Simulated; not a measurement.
# Two runs on K2Se

The geometry is COD entry 9009057, unchecked; take it as a test cell. The listed cell was then made from it by scaling, straining or moving an atom.

First run: DFT, LDA, PAW with the program's default frozen-core files, scalar-relativistic.

Command: `dft run input.yaml --threads 1 --pin off --max-ram 3072MiB --backend cpu --events-out ev --progress --plain --runs-dir out` The run took 7 s on 1 thread of Arm Neoverse V2 (shared host), peak memory 0.39 GiB.

```yaml
crystal:
  lattice:
    - [0.0, 3.7596514852, 3.7596514852]
    - [3.7596514852, 0.0, 3.7596514852]
    - [3.7596514852, 3.7596514852, 0.0]
  atoms:
    - { symbol: K, position: [0.25, 0.25, 0.25] }
    - { symbol: K, position: [0.75, 0.75, 0.75] }
    - { symbol: Se, position: [0.0, 0.0, 0.0] }
kpoints:
  mp_grid: { grid: [6, 6, 6] }
scf:
  occupations: { method: fermi_dirac, width: 0.02 }
hamiltonian:
  xc: lda
  pseudopotentials: { kind: paw }
output:
  forces: true
  stress: true
  efg: { contact_densities: true }
  write_density: true
  write_potential: true
  elf: true
  volumetric_format: npy
relax:
  f_tol: 0.005
  max_steps: 80
  cell: {}
```

Result: converged; relaxed volume 34.497 Å³/atom; 20 SCF iterations in all.

The input is then changed:

```diff
@@ -12,4 +12,5 @@
 scf:
   occupations: { method: fermi_dirac, width: 0.02 }
+  mixing: { algorithm: anderson, beta: 0.3, ndim: 8 }
 hamiltonian:
   xc: lda
@@ -19,8 +20,4 @@
   stress: true
   efg: { contact_densities: true }
-  write_density: true
-  write_potential: true
-  elf: true
-  volumetric_format: npy
 relax:
   f_tol: 0.005
```

Problem. Predict the outcome of the changed run.

Solution. It converged; energy at zero smearing 0.0 meV/atom from the first run; relaxed volume 34.496 Å³/atom; 22 SCF iterations in all.

The results part of its log:

```
basis re-selected at this cell: Δ(F+E_penalty+E_count) = +1.490e-4 eV, ΔP = -0.001 GPa vs the last step (what re-selecting the basis moved, of the pressure what is left beyond the Pulay correction that the steps carried, after the strain that the cell walked since its last selection, with what the two solves' SCF thresholds leave and, on support functions, any second-order correction that the steps lacked; it is no measure of the basis error at this ecutwfc). This SCF's stress stands 9.68e-3 GPa from its target on what of the cell is left free (relax.cell.stress_tol is 5.00e-2 GPa) and its largest allowed force component is 3.16e-17 eV/Å (relax.f_tol is 5.00e-3 eV/Å): within both
SCF converged after 5 iterations
Stability not checked: this state was not tested for a lower state beside it, because the mixer in use, unlike msr1, does not test its closes by its own steps (another_mixer; see scf.mixing.algorithm and scf.lower_state_search)
Free energy (F): -8379.179845 eV
Harris-Foulkes:  -8379.179845 eV  (|F-HF|=0.00e0)
Internal energy: -8379.179845 eV  (E = F + TS)
E sigma→0 (E₀):  -8379.179845 eV
Fermi energy:    4.199505 eV
--- Per-component energies (eV) ---
  E_band       = -631.804533
  E_kinetic    = 628.781303
  E_local      = -4174.276041  (includes V_loc(G=0)·N_el)
  E_nonlocal   = -558.561427
  E_hartree    = 1873.284096
  E_xc         = -370.725326
  E_vxc        = -427.118483  (∫ρ·V_xc dr)
  E_paw        = -3312.203630  (= ΣΔE_a)
  E_vpaw       = 152.802620  (= ΣTr[D̂ρ^β])
  E_aug_tail   = -0.000620  (compensation charges beyond the density's cutoff)
  E_ewald      = -2468.210563
  E_core_change = 2.732362  (= ΣΔE_core)
  E_smearing   = -0.000000  (= −TS)
  E_closure    = 0.000000  (closes the sum)
  Σ components = -8379.179845   (vs F -8379.179845, Δ=0.00e0)
--- Forces (eV/Å), atoms counted from 1 ---
  atom   1  K      0.00000000    -0.00000000     0.00000000
  atom   2  K      0.00000000     0.00000000    -0.00000000
  atom   3  Se    -0.00000000     0.00000000     0.00000000
  max |Σ_I F_I| component: 3.24e-17 eV/Å
--- Stress (GPa, compression-positive) ---
        0.009684      -0.000000      -0.000000
       -0.000000       0.009684       0.000000
       -0.000000       0.000000       0.009684
  P = ⅓ Tr σ = 0.0097 GPa (0.097 kbar)
--- PAW observables at the nuclei: V_zz in 10²¹ V/m², potentials from the cell's mean, atoms counted from 1 ---
  atom   1  K  V_zz =    +0.000000   η = 0.0000   by run symmetry: forbidden
            electrostatic potential = -2063.141029 V   contact ρ = 34518.518839 e/Å³
  atom   2  K  V_zz =    +0.000000   η = 0.0000   by run symmetry: forbidden
            electrostatic potential = -2063.141029 V   contact ρ = 34518.518839 e/Å³
  atom   3  Se V_zz =    +0.000000   η = 0.0000   by run symmetry: forbidden
            electrostatic potential = -4707.153653 V   contact ρ = 261616.290492 e/Å³
--- Relaxed structure (3 steps of the walk, 3 accepted, 1 SCFs on fresh bases) ---
  F+E_penalty+E_count = -8379.17984510 eV   max|allowed force component| = 3.161e-17 eV/Å   (the final SCF, on the basis selected at the relaxed cell)
  cell:  # Å, volume = 103.4887 Å³
    - [-3.184607520559744e-34, 3.7263841219353058, 3.7263841219353058]
    - [3.7263841219353058, 1.2101508578127026e-34, 3.7263841219353058]
    - [3.7263841219353058, 3.7263841219353058, -2.4839938660366e-34]
  atoms:
    - { symbol: K, position: [0.25, 0.25, 0.25] }
    - { symbol: K, position: [0.75, 0.75, 0.75] }
    - { symbol: Se, position: [-9.524888156367288e-35, 5.558408121129371e-35, 1.3651450345493734e-34] }
```
